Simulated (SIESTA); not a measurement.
In2Au:

```
CELL_PARAMETERS angstrom
0.00000 3.25100 3.25100
3.25100 0.00000 3.25100
3.25100 3.25100 0.00000
ATOMIC_POSITIONS crystal
Au 0.00000 0.00000 0.00000
In 0.75000 0.75000 0.75000
In 0.25000 0.25000 0.25000
```

Base run:

| Item | Value |
| --- | --- |
| Program | SIESTA 5.4.2 |
| Functional | PBEsol |
| Potentials or basis | PseudoDojo 0.4 standard (PBEsol files) |
| Basis | DZP (energy shift 0.003 Ry; two zetas on semicore shells) |
| Grid cutoff | 800 Ry |
| Energy shift | 0.003 Ry |
| k mesh | 7 × 7 × 7 |
| Occupations | fermi-dirac, width 0.05 eV |
| Spin | no spin polarisation |

Its results: band gap on the k mesh none (metal or under the smearing width); pressure 2.4 GPa.

Problem. The run is repeated on the same cell with these changes: functional from PBEsol to LDA; potentials or basis from PseudoDojo 0.4 standard (PBEsol files) to PseudoDojo 0.4 standard (LDA files). What comes out?

Solution. Band gap on the k mesh none (metal or under the smearing width); pressure 0.0 GPa.

Caveats: short orbitals over semicore shells can move pressures by several GPa; spin-orbit coupling is left out, which moves the levels of the heavy elements; the basis of atomic orbitals isn't converged, which shifts pressures, moduli and gaps.

Wall-clock times with 3 atoms in the input: LDA band structure, 84 s on one thread of AMD EPYC 9R45 (Zen 5); PBEsol band structure, 1.8 min on one thread of Arm Neoverse V2. Launch command of the longer: `siesta In2Au.fdf > In2Au.out 2>&1`. The times give a sense of scale, and aren't a controlled comparison. The hosts were shared with other jobs.
